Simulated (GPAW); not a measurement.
# YN (Fm-3m) in GPAW: settings compared, part 2 of 2

GPAW 26.7.0. Earlier steps stand in the parts before.

### Step 5. Single point, TB-mBJ

File run.py:

```python
from ase import Atoms
from ase.dft.bandgap import bandgap
from ase.io import write
from gpaw import GPAW, PW

atoms = Atoms(['Y', 'N'],
              cell=[[0.0, 2.4385, 2.4385],
                    [2.4385, 0.0, 2.4385],
                    [2.4385, 2.4385, 0.0]],
              scaled_positions=[[0.0, 0.0, 0.0],
                                [0.5, 0.5, 0.5]],
              pbc=True)

calc = GPAW(mode=PW(800),
            xc='TB09',
            kpts={'size': (10, 10, 10), 'gamma': True},
            occupations={'name': 'fermi-dirac', 'width': 0.05},
            nbands=18,
            convergence={'density': 1e-05, 'energy': 1e-05},
            eigensolver='cg',
            maxiter=150,
            txt='gpaw.txt')
atoms.calc = calc
energy = atoms.get_potential_energy()
calc.write('gs.gpw')
write('result.traj', atoms)
print('Fermi level:', round(calc.get_fermi_level(), 4), 'eV')
print(f'Gap: {bandgap(calc)[0]:.4f} eV, direct: {bandgap(calc, direct=True)[0]:.4f} eV')
```

Potentials or basis: GPAW PAW data sets for LDA (gpaw-data 1.2.1), pw.

Launch:

```bash
> OMP_NUM_THREADS=1 python run.py
```

gpaw.txt:

```text
___ ___ ___ _ _ _
 |   |   |_  | | | |
 | | | | | . | | | |
 |__ |  _|___|_____|  26.7.0
 |___|_|

Input parameters:
  convergence: {density: 1e-05,
                energy: 1e-05}
  eigensolver: cg
  kpts: {gamma: True,
         size: (10, 10, 10)}
  maxiter: 150
  mode: {ecut: 800.0,
         name: pw}
  nbands: 18
  occupations: {name: fermi-dirac,
                width: 0.05}
  xc: TB09

System changes: positions, numbers, cell, pbc, initial_charges, initial_magmoms

Initialize ...

species:
  Y:
    name:    Yttrium
    Z:       39.0
    valence: 11
    core:    28
    charge:  0.0  # [|e|]
    compensation charges:
      type: gauss
      rc: 0.40  # [Å]
      lmax: 2
    cutoffs:
      filter: 2.39  # [Å]
      core: 1.70  # [Å]
    projectors
[... 160 lines left out ...]
  1. axis:    yes    0.000000    2.438500    2.438500    24     0.1173
  2. axis:    yes    2.438500    0.000000    2.438500    24     0.1173
  3. axis:    yes    2.438500    2.438500    0.000000    24     0.1173

  Lengths:   3.448560   3.448560   3.448560
  Angles:   60.000000  60.000000  60.000000

Effective grid spacing dv^(1/3) = 0.1280

iter:   1  3027.380566
iter:   2  3033.932496   +1.46  -0.82
iter:   3  3032.017320   +0.40  -1.16
iter:   4  3033.627295   -0.28  -1.08
iter:   5  3033.573045   -0.62  -1.10
iter:   6  3034.898357   -1.03  -1.08
iter:   7  3036.064726   -0.67  -1.36
iter:   8  3038.151894   -0.65  -1.54
iter:   9  3038.266297   -0.61  -1.42
iter:  10  3039.669870   -0.40  -1.84
[... 115 further cycles ...]
iter: 126  3038.482477   -6.98  -5.07c
iter: 127  3038.481783   -7.44c -4.92
iter: 128  3038.482448   -7.40  -4.76
iter: 129  3038.481169   -7.21  -4.77
iter: 130  3038.481541   -6.92  -4.69
iter: 131  3038.481025   -6.92  -4.98
iter: 132  3038.481142   -6.95  -4.90
iter: 133  3038.481190   -7.12  -5.66c
iter: 134  3038.481191c  -7.33  -5.58c
iter: 135  3038.481326c  -7.50c -5.57c

Converged after 135 iterations.

Dipole moment: (-0.000000, 0.000000, 0.000000) |e|*Ang

Energy contributions relative to reference atoms: (reference = -93458.760867)

Kinetic:         +7.546214
Potential:       -5.467346
External:        +0.000000
XC:            +3037.374330
Entropy (-ST):   -0.000000
Local:           -0.971872
SIC:             +0.000000
--------------------------
Free energy:   +3038.481326
Extrapolated:  +3038.481326

Showing only first 2 kpts
 Kpt  Band  Eigenvalues  Occupancy
  0     6      8.59900    1.99996
  0     7      8.59907    1.99996
  0     8     12.31320    0.00000
  0     9     12.31320    0.00000

  1     6      8.43328    2.00000
  1     7      8.43333    2.00000
  1     8     11.94527    0.00000
  1     9     12.88694    0.00000

Fermi level: 9.13700

Gap: 1.071 eV
Transition (v -> c):
  (s=0, k=0, n=7, [0.00, 0.00, 0.00]) -> (s=0, k=41, n=8, [0.50, 0.50, 0.00])
Direct/indirect transitions are different
Direct gap: 1.431 eV
Transition at: (s=0, k=41, n=7, [0.50, 0.50, 0.00])
Writing to gs.gpw (mode='')
```

Hardware: 1 thread of Arm Neoverse V2, shared host.

What came out:

* Band gap on the k mesh: 1.07 eV, indirect (least direct gap 1.43 eV)

Caveat: a model potential gives levels but no total energy.

### Step 6. RPA correlation energy, PBE+U

File run.py:

```python
import numpy as np
from ase.io import read
from ase.units import Bohr, Ha
from gpaw import GPAW, PW
from gpaw.hybrids.energy import non_self_consistent_energy
from gpaw.xc.rpa import RPACorrelation

atoms = read('YN.cif')

for x in [1.0]:
    ecuts = np.array([128.0, 160.0, 200])
    a = atoms.copy()
    a.set_cell(atoms.cell * x**(1 / 3), scale_atoms=True)
    calc = GPAW(mode=PW(650),
                xc='PBE',
                kpts={'size': (3, 3, 3), 'gamma': True},
                occupations={'name': 'fermi-dirac', 'width': 0.001},
                setups={'Y': ':d,3.5'},
                nbands=18,
                convergence={'density': 1e-06},
                maxiter=150,
                txt=f'gs-{x:.2f}.txt')
    a.calc = calc
    dft = a.get_potential_energy(force_consistent=True)
    calc.write(f'gs-{x:.2f}.gpw')
    exx = non_self_consistent_energy(calc, 'EXX').sum()
    calc.diagonalize_full_hamiltonian(nbands=int(a.get_volume() / Bohr**3 * (ecuts[-1] / Ha)**1.5 * 2**0.5 / 3 / np.pi**2 * 1.15) + 30)
    calc.write(f'full-{x:.2f}.gpw', mode='all')
    ec = RPACorrelation(f'full-{x:.2f}.gpw', ecut=ecuts, nfrequencies=16, skip_gamma=False, txt=f'rpa-{x:.2f}.txt').calculate()
    slope, ec_inf = np.polyfit(ecuts**-1.5, ec, 1)
    print(f'V = {a.get_volume():.4f} A^3: DFT {dft:.5f}, EXX {exx:.5f}, correlation', *ec.round(5), f'extrapolated {ec_inf:.5f}, total {exx + ec_inf:.5f} eV', flush=True)
```

File YN.cif:

```cif
data_YN
_cell_length_a 3.44855977
_cell_length_b 3.44855977
_cell_length_c 3.44855977
_cell_angle_alpha 60.00000000
_cell_angle_beta 60.00000000
_cell_angle_gamma 60.00000000
_space_group_name_H-M_alt 'P1'
_space_group_name_Hall 'P 1'
_space_group_IT_number 1
loop_
_space_group_symop_operation_xyz
'x,y,z'
loop_
_atom_site_label
_atom_site_type_symbol
_atom_site_symmetry_multiplicity
_atom_site_Wyckoff_symbol
_atom_site_fract_x
_atom_site_fract_y
_atom_site_fract_z
_atom_site_occupancy
Y1 Y 1 a 0.0000000000 0.0000000000 0.0000000000 1
N1 N 1 a 0.5000000000 0.5000000000 0.5000000000 1
```

Potentials or basis: GPAW PAW data sets (gpaw-data 1.2.1), pw.

Launch:

```bash
> OMP_NUM_THREADS=1 python run.py
```

Log:

```text
Using integrator: PointIntegrator
FrequencyDescriptor(from 0.000+0.001j to 0.000+800.000j eV, 16 points)
Nonperiodic BCs:  [False False False]
Using integrator: PointIntegrator
FrequencyDescriptor(from 0.000+0.001j to 0.000+800.000j eV, 16 points)
Nonperiodic BCs:  [False False False]
Integrating chi0 body.

Symmetries of q_c:
    Direct symmetries (Uq -> q): 48
    Indirect symmetries (TUq -> q): 0
In total 48 allowed symmetries.
[... 33 lines left out ...]
4 groups of equivalent kpoints. 85.18518518518519% reduction.

Integral kind: hermitian response function
Integrating chi0 head and wings.

Symmetries of q_c:
    Direct symmetries (Uq -> q): 48
    Indirect symmetries (TUq -> q): 0
In total 48 allowed symmetries.
[... 29 lines left out ...]
  (-1  0  1)  (-1  0  1)  (-1  0  0)  (-1  0  0)  (-1  0  0)  (-1  0  0)
  (-1  1  0)  (-1  0  0)  ( 0  0 -1)  ( 0 -1  0)  (-1  1  0)  (-1  0  1)
  (-1  0  0)  (-1  1  0)  ( 0 -1  0)  ( 0  0 -1)  (-1  0  1)  (-1  1  0)

4 groups of equivalent kpoints. 85.18518518518519% reduction.

Integral kind: hermitian response function wings
Integrating chi0 body.

Symmetries of q_c:
    Direct symmetries (Uq -> q): 48
    Indirect symmetries (TUq -> q): 0
In total 48 allowed symmetries.
[... 33 lines left out ...]
4 groups of equivalent kpoints. 85.18518518518519% reduction.

Integral kind: hermitian response function
Integrating chi0 head and wings.

Symmetries of q_c:
    Direct symmetries (Uq -> q): 48
    Indirect symmetries (TUq -> q): 0
In total 48 allowed symmetries.
[... 29 lines left out ...]
  (-1  0  1)  (-1  0  1)  (-1  0  0)  (-1  0  0)  (-1  0  0)  (-1  0  0)
  (-1  1  0)  (-1  0  0)  ( 0  0 -1)  ( 0 -1  0)  (-1  1  0)  (-1  0  1)
  (-1  0  0)  (-1  1  0)  ( 0 -1  0)  ( 0  0 -1)  (-1  0  1)  (-1  1  0)

4 groups of equivalent kpoints. 85.18518518518519% reduction.

Integral kind: hermitian response function wings
Integrating chi0 body.

Symmetries of q_c:
    Direct symmetries (Uq -> q): 48
    Indirect symmetries (TUq -> q): 0
In total 48 allowed symmetries.
[... 33 lines left out ...]
4 groups of equivalent kpoints. 85.18518518518519% reduction.

Integral kind: hermitian response function
Integrating chi0 head and wings.

Symmetries of q_c:
    Direct symmetries (Uq -> q): 48
    Indirect symmetries (TUq -> q): 0
In total 48 allowed symmetries.
[... 29 lines left out ...]
  (-1  0  1)  (-1  0  1)  (-1  0  0)  (-1  0  0)  (-1  0  0)  (-1  0  0)
  (-1  1  0)  (-1  0  0)  ( 0  0 -1)  ( 0 -1  0)  (-1  1  0)  (-1  0  1)
  (-1  0  0)  (-1  1  0)  ( 0 -1  0)  ( 0  0 -1)  (-1  0  1)  (-1  1  0)

4 groups of equivalent kpoints. 85.18518518518519% reduction.

Integral kind: hermitian response function wings
Integrating chi0 body.

Symmetries of q_c:
    Direct symmetries (Uq -> q): 4
    Indirect symmetries (TUq -> q): 0
In total 4 allowed symmetries.

  ( 1  0  0)  ( 0  1  0)  ( 0 -1  1)  (-1  0  1)
  ( 0  1  0)  ( 1  0  0)  (-1  0  1)  ( 0 -1  1)
  ( 0  0  1)  ( 0  0  1)  ( 0  0  1)  ( 0  0  1)

12 groups of equivalent kpoints. 55.55555555555556% reduction.

Integral kind: hermitian response function
Integrating chi0 body.

Symmetries of q_c:
    Direct symmetries (Uq -> q): 4
    Indirect symmetries (TUq -> q): 0
In total 4 allowed symmetries.

  ( 1  0  0)  ( 0  1  0)  ( 0 -1  1)  (-1  0  1)
  ( 0  1  0)  ( 1  0  0)  (-1  0  1)  ( 0 -1  1)
  ( 0  0  1)  ( 0  0  1)  ( 0  0  1)  ( 0  0  1)

12 groups of equivalent kpoints. 55.55555555555556% reduction.

Integral kind: hermitian response function
Integrating chi0 body.

Symmetries of q_c:
    Direct symmetries (Uq -> q): 4
    Indirect symmetries (TUq -> q): 0
In total 4 allowed symmetries.

  ( 1  0  0)  ( 0  1  0)  ( 0 -1  1)  (-1  0  1)
  ( 0  1  0)  ( 1  0  0)  (-1  0  1)  ( 0 -1  1)
  ( 0  0  1)  ( 0  0  1)  ( 0  0  1)  ( 0  0  1)

12 groups of equivalent kpoints. 55.55555555555556% reduction.

Integral kind: hermitian response function
Integrating chi0 body.

Symmetries of q_c:
    Direct symmetries (Uq -> q): 8
    Indirect symmetries (TUq -> q): 0
In total 8 allowed symmetries.

  ( 1  0  0)  ( 1  0  0)  ( 1  0 -1)  ( 1  0 -1)  ( 0  1  0)  ( 0  1  0)
  ( 1  0 -1)  ( 0  1  0)  ( 1  0  0)  ( 0  1 -1)  ( 1  0  0)  ( 0  1 -1)
  ( 1 -1  0)  ( 0  0  1)  ( 1 -1  0)  ( 0  0 -1)  ( 0  0  1)  (-1  1  0)

  ( 0  1 -1)  ( 0  1 -1)
  ( 1  0 -1)  ( 0  1  0)
  ( 0  0 -1)  (-1  1  0)

9 groups of equivalent kpoints. 66.66666666666667% reduction.

Integral kind: hermitian response function
Integrating chi0 body.

Symmetries of q_c:
    Direct symmetries (Uq -> q): 8
    Indirect symmetries (TUq -> q): 0
In total 8 allowed symmetries.

  ( 1  0  0)  ( 1  0  0)  ( 1  0 -1)  ( 1  0 -1)  ( 0  1  0)  ( 0  1  0)
  ( 1  0 -1)  ( 0  1  0)  ( 1  0  0)  ( 0  1 -1)  ( 1  0  0)  ( 0  1 -1)
  ( 1 -1  0)  ( 0  0  1)  ( 1 -1  0)  ( 0  0 -1)  ( 0  0  1)  (-1  1  0)

  ( 0  1 -1)  ( 0  1 -1)
  ( 1  0 -1)  ( 0  1  0)
  ( 0  0 -1)  (-1  1  0)

9 groups of equivalent kpoints. 66.66666666666667% reduction.

Integral kind: hermitian response function
Integrating chi0 body.

Symmetries of q_c:
    Direct symmetries (Uq -> q): 8
    Indirect symmetries (TUq -> q): 0
In total 8 allowed symmetries.

  ( 1  0  0)  ( 1  0  0)  ( 1  0 -1)  ( 1  0 -1)  ( 0  1  0)  ( 0  1  0)
  ( 1  0 -1)  ( 0  1  0)  ( 1  0  0)  ( 0  1 -1)  ( 1  0  0)  ( 0  1 -1)
  ( 1 -1  0)  ( 0  0  1)  ( 1 -1  0)  ( 0  0 -1)  ( 0  0  1)  (-1  1  0)

  ( 0  1 -1)  ( 0  1 -1)
  ( 1  0 -1)  ( 0  1  0)
  ( 0  0 -1)  (-1  1  0)

9 groups of equivalent kpoints. 66.66666666666667% reduction.

Integral kind: hermitian response function
Integrating chi0 body.
[... 38 lines left out ...]
10 groups of equivalent kpoints. 62.96296296296296% reduction.

Integral kind: hermitian response function
```

stdout:

```text
IBZ(<points: 4, symmetries: 48>)
Occupied bands: 8
DFT energy: -14.715239437955775 eV
minus DFT-XC energy: 15.134317658676714 eV
Core-core contribution:          -2875.509
Valence-core contribution:         -54.141
Valence-valence contribution:     -190.037
V = 29.0000 A^3: DFT -14.71524, EXX 34.40503, correlation -17.81594 -19.10843 -20.09814 extrapolated -22.47366, total 11.93137 eV
```

rpa-1.00.txt:

```text
Non-self-consistent RPA correlation energy

Atoms                          : NY
Ground state XC functional     : PBE
Valence electrons              : 16
Number of bands                : 244
Number of spins                : 1
Number of k-points             : 27
Number of irreducible k-points : 4
Number of irreducible q-points : 4

    q: [0.0000 0.0000 0.0000] - weight: 0.037
    q: [0.3333 0.3333 0.6667] - weight: 0.444
    q: [0.3333 0.3333 0.0000] - weight: 0.222
    q: [0.3333 0.3333 0.3333] - weight: 0.296

Analytical coupling constant integration

Frequencies
    Gauss-Legendre integration with 16 frequency points
    Transformed from [0,oo] to [0,1] using e^[-aw^(1/B)]
    Highest frequency point at 800.0 eV and B=2.0

    G-vector decomposition        : 1

Response function bands : Equal to number of plane waves
Plane wave cutoffs (eV) : 128.000 160.000 200.000
No Coulomb truncation

# 0
q = [0.000 0.000 0.000]
E_cut = 128 eV / Bands = 113:
E_c(q) = -24.187 eV
E_cut = 160 eV / Bands = 137:
E_c(q) = -24.910 eV
E_cut = 200 eV / Bands = 169:
E_c(q) = -25.609 eV
[... 19 lines left out ...]
# 3
q = [0.333 0.333 0.333]
E_cut = 128 eV / Bands = 98:
E_c(q) = -18.046 eV
E_cut = 160 eV / Bands = 138:
E_c(q) = -19.405 eV
E_cut = 200 eV / Bands = 183:
E_c(q) = -20.280 eV

==========================================================

Total correlation energy:
   128:   -17.8159 eV
   160:   -19.1084 eV
   200:   -20.0981 eV

Extrapolated energies:
   128 - 160:  -22.360 eV
   160 - 200:  -22.588 eV
```

The run converged, but some of its settings lie outside the range that counts as converged, so its numbers aren't taken as properties of the crystal.

Results:

```
Free energy                              : -14.7152 eV
Band gap on the k mesh, mean-field level : 1.31 eV, indirect (least direct gap 1.81 eV)
RPA total energy per cell                : 11.931 eV
```

Caveat: the k mesh is coarse (spacing up to 0.74 Å⁻¹), so the values aren't converged; the long-wavelength limit can be off by several per cent where d states take part; the response cutoff is short for absolute correlation energies; response on these states lacks terms of the Hamiltonian; an odd mesh through Γ misses points on the zone boundary, where band edges often lie.

### Step 7. The runs side by side

```csv
task,level,potentials or basis,k mesh,band path,band points,gap on the mesh (eV)
equation of state,PBEsol,"PAW data sets generated in the run's folder for this functional, pw",9 × 9 × 9,-,-,-
band structure,r2SCAN,"GPAW PAW data sets (gpaw-data 1.2.1), pw",9 × 9 × 9,"GXWKGLUWLK,UX",100,0.64
equation of state,r2SCAN,"GPAW PAW data sets (gpaw-data 1.2.1), pw",9 × 9 × 9,-,-,-
single point,TB-mBJ,"GPAW PAW data sets for LDA (gpaw-data 1.2.1), pw",10 × 10 × 10,-,-,1.07
```

Alike in all rows: no spin polarisation; cell as given; cutoff (eV) 800; smearing fermi-dirac 0.05 eV.

Caveats: a model potential gives levels but no total energy (some runs).

Total energies depend on the potentials used, so only differences within one code and one set of settings carry meaning.
